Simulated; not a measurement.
# Ti2Pd (I4/mmm): a series of runs

The runs below take Ti2Pd through single point, equation of state, with PBEsol.

All numbers are computed with an electronic-structure code; they aren't measurements. Logs are shortened: lines on timing, memory, paths and dates and some standing lists are left out, and cuts for length are marked.

**1. Starting point**

It takes space group I4/mmm (No. 139, tetragonal). Conventional cell: a = 3.090 Å, b = 3.090 Å, c = 10.054 Å, α = 90.00°, β = 90.00°, γ = 90.00°. Pd (site symmetry 4/mmm) is surrounded by 8 Ti at 2.71 Å and 4 Pd at 3.09 Å. Around Ti (site symmetry 4mm) lie 4 Pd at 2.71 Å and 8 Ti at 2.84 to 3.09 Å.

**2. Single point, PBEsol, 15.04 Å³/atom (volume scaled by 0.94)**

File input.yaml:

```yaml
crystal:
  lattice:
    - [-1.513460538, 1.513460538, 4.9243793685]
    - [1.513460538, -1.513460538, 4.9243793685]
    - [1.513460538, 1.513460538, -4.9243793685]
  atoms:
    - { symbol: Pd, position: [0.0, 0.0, 0.0] }
    - { symbol: Ti, position: [0.66, 0.66, 0.0] }
    - { symbol: Ti, position: [0.34, 0.34, 0.0] }
hamiltonian:
  xc: pbesol
  pseudopotentials: { kind: paw }
kpoints:
  mp_grid: { grid: [12, 12, 12] }
scf:
  occupations: { method: fermi_dirac, width: 0.05 }
output:
  forces: true
  stress: true
  eigenvalues: true
  write_density: true
  write_potential: true
  elf: true
  volumetric_format: npy
```

Potentials or basis: built-in PAW.

Started as:

```sh
dft run input.yaml --threads 2 --pin off --max-ram 5632MiB --backend cpu --events-out ev --progress --plain --runs-dir out
```

The log of the run:

```text
Warning: RAYON_NUM_THREADS=2 ignored (pool sized by the plan → 2); use --threads N
basis.fft_grid_basis auto: the FFT boxes are laid along the combinations [[1, -1, 0], [0, 1, 0], [1, 0, 1]] of the cell's own vectors, 4.281, 5.369 and 3.027 Å long. The dense box has 30×36×24 points. Along the cell's own vectors, as sized, it would have 36×36×36, 1.80 times as many. Of the 16 symmetry operations that the crystal satisfies within crystal.symmetry.tolerance (time reversal apart; of a slab, those that keep its plane) the dense box along the cell's own vectors carries 16, and the one as laid loses 14 of those. basis.fft_grid_basis: typed keeps the cell's own vectors: state it where this run's energies or levels are differenced outside the engine with another run's, or held beside a run that keeps those vectors. Those combinations have planes normal to reciprocal vector 3, as the cell's own vectors have. Each planar average written beside output.write_density, output.write_potential has a row for each plane of the box: 24. The volumetric files lie along those combinations, not along the cell's own vectors: a cube or XSF file states them, and fields.json those of NumPy files.
Engine: dft, x86_64-unknown-linux-gnu
Pseudopotentials: kind: paw
Pseudopotential: Pd, paw, valence charge 18, recommended cutoff 420 eV (normal), Pd.paw
Pseudopotential: Ti, paw, valence charge 12, recommended cutoff 420 eV (normal), Ti.paw
Functional definition: PBEsol
  exchange = pbesol_x
  correlation = pbesol_c
Crystal: 3 atoms, lattice volume = 45.118 Å³
Basis set: ecut = 420 eV, 861 PW (Γ), FFT grids on a1−a2, a2, a1+a3, exchange–correlation on 60×72×48 points (8 copies of the dense FFT grid, shifted against one another)
Bands: 26, of which v1, the nominal top of the filled ones, is band 21 counted from 1 (20 counted from 0)
Symmetry: 16 space group operations
Space group: I4/mmm (ITA 139), of the structure as read, at distance tolerance 3.6e-5 Å
k-points: 163 of 1728
Non-local potential: Pd, projectors of the file, l = 0: 2, l = 1: 2, l = 2: 2, l = 3: 1
Non-local potential: Ti, projectors of the file, l = 0: 3, l = 1: 2, l = 2: 3, l = 3: 1
PAW form: soft (Blöchl's): semilocal exchange-correlation on the pseudo side does not see the compensation charge
PAW frozen core: Pd, regenerated for the run's functional, and the local potential with it (the file was generated under x = pbe(κ = 0.804, μ = 0.2195149727645171), c = pbe(β = 0.06672455060314922))
PAW frozen core: Ti, regenerated for the run's functional, and the local potential with it (the file was generated under x = pbe(κ = 0.804, μ = 0.2195149727645171), c = pbe(β = 0.06672455060314922))
PAW one-centre angular grid: Pd, 590 points (default); XC on 64 Gauss nodes
PAW one-centre angular grid: Ti, 590 points (default); XC on 64 Gauss nodes
Initial density: superposition of atomic densities (neutral atoms: chi_scale 0, normalization atom), corrected by the library's trained network
Initial wavefunctions: pseudopotential atomic-orbital guess
Functional: x = pbesol(κ = 0.804, μ = 0.12345679012345678), c = pbesol(β = 0.046)
SCF iter   1: F=—  HF=-11855.790237 eV  |F-HF|=—  |Δ(HF+E_count)|=         —  Δρ=9.12e-3  dr2=5.23e-2  ethr=1.77e-3  ⟨swp⟩=4.0  Hψ=14475  notcnv=0
preconditioner: auto → Kerker (q_TF=auto, 2.696 Å⁻¹)  [metal: Δε(μ)=0.003 eV  Ē_g=4.560 eV  σ=0.050 eV  W_gap=0.02  n_scr=12 (ndim 8)  ℏωp=23.5 eV  f_vac=0.000  D(μ)=1.97/eV (n_scr^D=12)]
SCF iter   2: F=—  HF=-11855.782734 eV  |F-HF|=—  |Δ(HF+E_count)|=   7.50e-3  Δρ=4.40e-3  dr2=2.02e-2  ethr=1.24e-4  ⟨swp⟩=2.2  Hψ=6586  notcnv=0
SCF iter   3: F=—  HF=-11855.779036 eV  |F-HF|=—  |Δ(HF+E_count)|=   3.70e-3  Δρ=1.10e-3  dr2=2.09e-3  ethr=4.81e-5  ⟨swp⟩=2.1  Hψ=6053  notcnv=0
SCF iter   4: F=—  HF=-11855.778581 eV  |F-HF|=—  |Δ(HF+E_count)|=   4.55e-4  Δρ=2.76e-4  dr2=6.84e-5  ethr=4.99e-6  ⟨swp⟩=2.0  Hψ=5690  notcnv=0
SCF iter   5: F=—  HF=-11855.778597 eV  |F-HF|=—  |Δ(HF+E_count)|=   1.63e-5  Δρ=7.36e-5  dr2=1.86e-6  ethr=1.63e-7  ⟨swp⟩=2.0  Hψ=5395  notcnv=0
SCF iter   6: F=—  HF=-11855.778597 eV  |F-HF|=—  |Δ(HF+E_count)|=   7.79e-8  Δρ=1.68e-5  dr2=1.12e-7  ethr=4.42e-9  ⟨swp⟩=2.3  Hψ=6366  notcnv=0
SCF iter   7: F=-11855.778597 eV  HF=-11855.778597 eV  |F-HF|=6.62e-10  |Δ(HF+E_count)|=   5.56e-9  Δρ=3.06e-6  dr2=3.48e-9  ethr=2.38e-10  ⟨swp⟩=7.3  Hψ=22806  notcnv=0
SCF 1 converged in 7 iterations: F = -11855.778597 eV  dr2 = 3.48e-9
SCF converged after 7 iterations
Free energy (F): -11855.778597 eV
Harris-Foulkes:  -11855.778597 eV  (|F-HF|=6.62e-10)
Internal energy: -11855.762005 eV  (E = F + TS)
E sigma→0 (E₀):  -11855.770301 eV
Entropy (-TS):   -0.016592 eV (-5.531 meV/atom)
Fermi energy:    17.312237 eV
--- Per-component energies (eV) ---
  E_band       = -429.913443
  E_kinetic    = 1063.831798
  E_local      = -3494.940650  (includes V_loc(G=0)·N_el)
  E_nonlocal   = 234.817276
  E_hartree    = 1447.491643
  E_xc         = -364.394947
  E_vxc        = -458.577777  (∫ρ·V_xc dr)
  E_paw        = -5729.087893  (= ΣΔE_a)
  E_vpaw       = -670.027079  (= ΣTr[D̂ρ^β])
  E_aug_tail   = 0.000465  (compensation charges beyond the density's cutoff)
  E_ewald      = -5014.060989
  E_core_change = 0.581293  (= ΣΔE_core)
  E_smearing   = -0.016592  (= −TS)
  E_closure    = -0.000000  (closes the sum)
  Σ components = -11855.778597   (vs F -11855.778597, Δ=0.00e0)
--- Forces (eV/Å), atoms counted from 1 ---
  atom   1  Pd     0.00000000     0.00000000     0.00000000
  atom   2  Ti     0.00000000     0.00000000     0.83119046
  atom   3  Ti     0.00000000    -0.00000000    -0.83119046
  max |Σ_I F_I| component: 1.11e-16 eV/Å
--- Stress (GPa, compression-positive) ---
        7.449838       0.000000       0.000000
        0.000000       7.449838       0.000000
        0.000000      -0.000000       5.219137
  P = ⅓ Tr σ = 6.7063 GPa (67.063 kbar)
--- Band table (eV; the first three rows and the last of 163) ---
  k-point 0: bands = ["-68.1213", "-39.3221", "-39.1798", "-33.8540", "-33.8343", "-33.8343", "-15.8909", "-15.5967", "-15.5967", "-15.4359", "-15.3726", "-15.3726", "9.9820", "11.9249", "12.1571", "13.8369", "13.8369", "14.2451", "14.5287", "15.6864", "18.3041", "18.4646", "18.6139", "18.6139", "19.2473", "19.2473"]
  k-point 1: bands = ["-68.1207", "-39.3144", "-39.1804", "-33.8538", "-33.8391", "-33.8386", "-15.8840", "-15.6205", "-15.6164", "-15.4166", "-15.4007", "-15.3838", "10.2640", "12.0462", "12.2905", "13.6180", "13.6928", "14.0967", "14.9089", "15.8696", "17.8438", "18.3332", "18.4483", "18.6063", "18.7745", "19.3142"]
  k-point 2: bands = ["-68.1188", "-39.2931", "-39.1821", "-33.8530", "-33.8523", "-33.8507", "-15.8696", "-15.6699", "-15.6600", "-15.4709", "-15.4142", "-15.3896", "11.0432", "12.4067", "12.6423", "13.2808", "13.3992", "13.7000", "15.5951", "16.2140", "17.0546", "18.1145", "18.3834", "18.6711", "18.6833", "19.0863"]
  k-point 162: bands = ["-68.1213", "-39.3177", "-39.1847", "-33.8533", "-33.8343", "-33.8343", "-15.7911", "-15.5991", "-15.5991", "-15.5418", "-15.3699", "-15.3699", "10.9976", "11.7985", "12.3417", "12.4717", "13.7946", "13.7946", "14.2699", "16.4890", "17.6967", "17.7118", "17.9008", "17.9008", "19.1759", "20.0783"]
```

It took 15 s on 2 threads of Intel Xeon at 2.50GHz (Skylake/Cascade Lake), shared host; peak memory 0.47 GiB.

What came out:

```
Free energy            : -11855.7786 eV
Pressure               : 6.7 GPa
Largest force          : 0.831 eV/Å
Band gap on the k mesh : none (metal or under the smearing width)
```

Caveat: the PAW data sets come from PBE, with cores solved anew for the run's functional, which leaves a small shift of forces and pressure.

**3. Single point, PBEsol, 15.36 Å³/atom (volume scaled by 0.96)**

File input.yaml:

```yaml
crystal:
  lattice:
    - [-1.5241190619, 1.5241190619, 4.9590592391]
    - [1.5241190619, -1.5241190619, 4.9590592391]
    - [1.5241190619, 1.5241190619, -4.9590592391]
  atoms:
    - { symbol: Pd, position: [0.0, 0.0, 0.0] }
    - { symbol: Ti, position: [0.66, 0.66, 0.0] }
    - { symbol: Ti, position: [0.34, 0.34, 0.0] }
hamiltonian:
  xc: pbesol
  pseudopotentials: { kind: paw }
kpoints:
  mp_grid: { grid: [12, 12, 12] }
scf:
  occupations: { method: fermi_dirac, width: 0.05 }
output:
  forces: true
  stress: true
  eigenvalues: true
```

Potentials or basis: built-in PAW.

Started as:

```sh
dft run input.yaml --threads 2 --pin off --max-ram 5632MiB --backend cpu --events-out ev --progress --plain --runs-dir out
```

Wall time 12 s (2 threads of Intel Xeon at 2.50GHz (Skylake/Cascade Lake), shared host); peak memory 0.47 GiB.

It converged, with:

* Free energy: -11855.8074 eV
* Pressure: 3.0 GPa
* Largest force: 0.750 eV/Å
* Band gap on the k mesh: none (metal or under the smearing width)

Caveat: the PAW data sets come from PBE, with cores solved anew for the run's functional, which leaves a small shift of forces and pressure.

**4. Single point, PBEsol, 15.68 Å³/atom (volume scaled by 0.98)**

input.yaml: that of step 3 with these lines changed.

```diff
@@ -2,5 +2,5 @@
   lattice:
-    - [-1.5241190619, 1.5241190619, 4.9590592391]
-    - [1.5241190619, -1.5241190619, 4.9590592391]
-    - [1.5241190619, 1.5241190619, -4.9590592391]
+    - [-1.53463056, 1.53463056, 4.9932607284]
+    - [1.53463056, -1.53463056, 4.9932607284]
+    - [1.53463056, 1.53463056, -4.9932607284]
   atoms:
```

Started as:

```sh
dft run input.yaml --threads 2 --pin off --max-ram 5632MiB --backend cpu --events-out ev --progress --plain --runs-dir out
```

Run time: 11 s. Hardware: 2 threads of Intel Xeon at 2.50GHz (Skylake/Cascade Lake), shared host; peak memory 0.47 GiB.

It converged, with:

* Free energy: -11855.8149 eV
* Pressure: -0.4 GPa
* Largest force: 0.677 eV/Å
* Band gap on the k mesh: none (metal or under the smearing width)

Caveat: the PAW data sets come from PBE, with cores solved anew for the run's functional, which leaves a small shift of forces and pressure.

**5. Single point, PBEsol, 16.00 Å³/atom**

input.yaml: that of step 4 with these lines changed.

```diff
@@ -2,5 +2,5 @@
   lattice:
-    - [-1.53463056, 1.53463056, 4.9932607284]
-    - [1.53463056, -1.53463056, 4.9932607284]
-    - [1.53463056, 1.53463056, -4.9932607284]
+    - [-1.545, 1.545, 5.027]
+    - [1.545, -1.545, 5.027]
+    - [1.545, 1.545, -5.027]
   atoms:
```

Started as:

```sh
dft run input.yaml --threads 2 --pin off --max-ram 5632MiB --backend cpu --events-out ev --progress --plain --runs-dir out
```

Wall time 10 s (2 threads of Intel Xeon at 2.50GHz (Skylake/Cascade Lake), shared host); peak memory 0.47 GiB.

Results (log left out):

```yaml
Free_energy: -11855.8033 eV
Pressure: -3.4 GPa
Largest_force: 0.611 eV/Å
Band_gap_on_the_k_mesh: none (metal or under the smearing width)
```

Caveat: the PAW data sets come from PBE, with cores solved anew for the run's functional, which leaves a small shift of forces and pressure.

**6. Single point, PBEsol, 16.32 Å³/atom (volume scaled by 1.02)**

input.yaml: that of step 5 with these lines changed.

```diff
@@ -2,5 +2,5 @@
   lattice:
-    - [-1.545, 1.545, 5.027]
-    - [1.545, -1.545, 5.027]
-    - [1.545, 1.545, -5.027]
+    - [-1.5552320863, 1.5552320863, 5.060292361]
+    - [1.5552320863, -1.5552320863, 5.060292361]
+    - [1.5552320863, 1.5552320863, -5.060292361]
   atoms:
```

Potentials or basis: built-in PAW.

Started as:

```sh
dft run input.yaml --threads 2 --pin off --max-ram 5632MiB --backend cpu --events-out ev --progress --plain --runs-dir out
```

It took 11 s on 2 threads of Intel Xeon at 2.50GHz (Skylake/Cascade Lake), shared host; peak memory 0.47 GiB.

Results (log left out):

```
Free energy            : -11855.7746 eV
Pressure               : -6.1 GPa
Largest force          : 0.552 eV/Å
Band gap on the k mesh : none (metal or under the smearing width)
```

Caveat: the PAW data sets come from PBE, with cores solved anew for the run's functional, which leaves a small shift of forces and pressure.

**7. Single point, PBEsol, 16.64 Å³/atom (volume scaled by 1.04)**

input.yaml: that of step 6 with these lines changed.

```diff
@@ -2,5 +2,5 @@
   lattice:
-    - [-1.5552320863, 1.5552320863, 5.060292361]
-    - [1.5552320863, -1.5552320863, 5.060292361]
-    - [1.5552320863, 1.5552320863, -5.060292361]
+    - [-1.5653312789, 1.5653312789, 5.093152323]
+    - [1.5653312789, -1.5653312789, 5.093152323]
+    - [1.5653312789, 1.5653312789, -5.093152323]
   atoms:
```

Started as:

```sh
dft run input.yaml --threads 2 --pin off --max-ram 5632MiB --backend cpu --events-out ev --progress --plain --runs-dir out
```

Wall time 10 s (2 threads of Intel Xeon at 2.50GHz (Skylake/Cascade Lake), shared host); peak memory 0.48 GiB.

The run converged. Its results:

```
Free energy            : -11855.7306 eV
Pressure               : -8.5 GPa
Largest force          : 0.499 eV/Å
Band gap on the k mesh : none (metal or under the smearing width)
```

Caveat: the PAW data sets come from PBE, with cores solved anew for the run's functional, which leaves a small shift of forces and pressure.

**8. Single point, PBEsol, 16.96 Å³/atom (volume scaled by 1.06)**

input.yaml: that of step 7 with these lines changed.

```diff
@@ -2,5 +2,5 @@
   lattice:
-    - [-1.5653312789, 1.5653312789, 5.093152323]
-    - [1.5653312789, -1.5653312789, 5.093152323]
-    - [1.5653312789, 1.5653312789, -5.093152323]
+    - [-1.5753018106, 1.5753018106, 5.1255936583]
+    - [1.5753018106, -1.5753018106, 5.1255936583]
+    - [1.5753018106, 1.5753018106, -5.1255936583]
   atoms:
```

Started as:

```sh
dft run input.yaml --threads 2 --pin off --max-ram 5632MiB --backend cpu --events-out ev --progress --plain --runs-dir out
```

Wall time 10 s (2 threads of Intel Xeon at 2.50GHz (Skylake/Cascade Lake), shared host); peak memory 0.48 GiB.

It converged, with:

| Quantity | Value |
| --- | --- |
| Free energy | -11855.6728 eV |
| Pressure | -10.7 GPa |
| Largest force | 0.451 eV/Å |
| Band gap on the k mesh | none (metal or under the smearing width) |

Caveat: the PAW data sets come from PBE, with cores solved anew for the run's functional, which leaves a small shift of forces and pressure.

**9. Equation of state, PBEsol**

Potentials or basis: built-in PAW.

No new run: the results of the series are fitted here.

Results:

```yaml
Equilibrium_volume: 15.64 Å³/atom
Bulk_modulus_at_fixed_shape_and_positions: 158 GPa
Pressure_derivative_of_the_bulk_modulus: 4.3
```

Energy against volume, from the lowest point:
```tsv
volume (Å³/atom)	energy (meV/atom)
15.039	12.09
15.359	2.50
15.679	0.00
15.999	3.86
16.319	13.42
16.639	28.09
16.959	47.34
```

Caveat: the cell was scaled at fixed shape and fractional positions, which overstates the stiffness of a crystal with free parameters, most of all of layers and chains.
